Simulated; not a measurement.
**The polar optical mode of TlCl at 12 GPa, worked through**

Computed with DFT LDA, scalar-relativistic, plane waves, PAW. Settings: 420 eV plane-wave cutoff, Γ-centred 8×8×8 mesh, fixed occupations. No spin polarisation. Phonons by linear response, acoustic sum rule imposed.

The cell, relaxed at 12 GPa:
```
Tl Cl
1.0
     0.00000    2.86757    2.86757
     2.86757    0.00000    2.86757
     2.86757    2.86757    0.00000
Tl Cl
1 1
Cartesian
  0.0000 0.0000 0.0000
  2.8676 2.8676 2.8676
```

Spin–orbit coupling is left out, which matters for heavy elements. Other phases may be more stable at this pressure. The run warned that the force constants aren't converged on this k mesh, so the frequencies and all that is formed from them are rough. The bands were filled as in an insulator; under compression the gap may have closed between mesh points.

Linear response gives ν_TO = 158.9 cm⁻¹, Born charges ±2.106 e (positive on Tl) and ε∞ = 9.055. The primitive cell holds 47.160 Å³, and the masses are 204.380 and 35.450 amu.

Question: Find ν_LO and the static dielectric constant.

Answer: The long-wave field adds a restoring force: ω_LO² − ω_TO² = Z*²e²/(ε_vac ε∞ μV). In these units ν_LO² − ν_TO² = 4.92064×10⁷ Z*²/(μ V ε∞) cm⁻², with μ = m₁m₂/(m₁ + m₂) = 30.210 amu: 16923 cm⁻². So ν_LO = √(158.9² + 16923) = 205.3 cm⁻¹, and the run gives 205.3. Lyddane–Sachs–Teller then gives ε0 = ε∞ (ν_LO/ν_TO)² = 15.13, against 15.13 in the run (it forms both from the same three quantities, so the match checks the arithmetic only). Between ν_TO and ν_LO the dielectric function is negative and an undamped crystal reflects fully: a reststrahlen band from 48.7 to 62.9 μm.

Question: What do the Clausius–Mossotti polarisability and the Szigeti charge come to?

Answer: With the Lorentz local field, α = (3V/4π)(ε∞ − 1)/(ε∞ + 2) = 8.20 Å³ for the pair, and e_S = 3Z*/(ε∞ + 2) = 0.57 e. The Born charge includes the electrons' response to the dipole's own local field, and e_S takes that enhancement out. The Lorentz field assumes point-like polarisable ions, a poor picture once ε∞ is this large, since the electron clouds then overlap or are shared, so both numbers are formal here.

Question: How strongly does a slow electron couple to the LO mode?

Answer: For one isotropic parabolic band, Fröhlich's constant is α_F = (1/ε∞ − 1/ε0) √(m* Ry/ħω_LO), with Ry = 13.606 eV, ħω_LO = 25.5 meV and m* in free-electron masses: α_F = 0.0443 × 23.12 × √m* = 1.02 √m*. The band mass isn't part of this run; for m* = 0.1, 0.3 and 1 it gives 0.32, 0.56, 1.02. In weak coupling the polaron lies α_F ħω_LO below the band edge (14 meV at m* = 0.3) with a mass m*(1 + α_F/6); past α_F of about 5 or 6 that expansion fails. A semilocal functional's ε∞ tends to be too large, which taken alone lowers α_F.

This rock-salt form isn't the usual stable structure of the compound at low pressure.

Time and hardware: the LDA phonon run behind this needed 27 s of wall time on one thread (processor not recorded). The program was a development build.
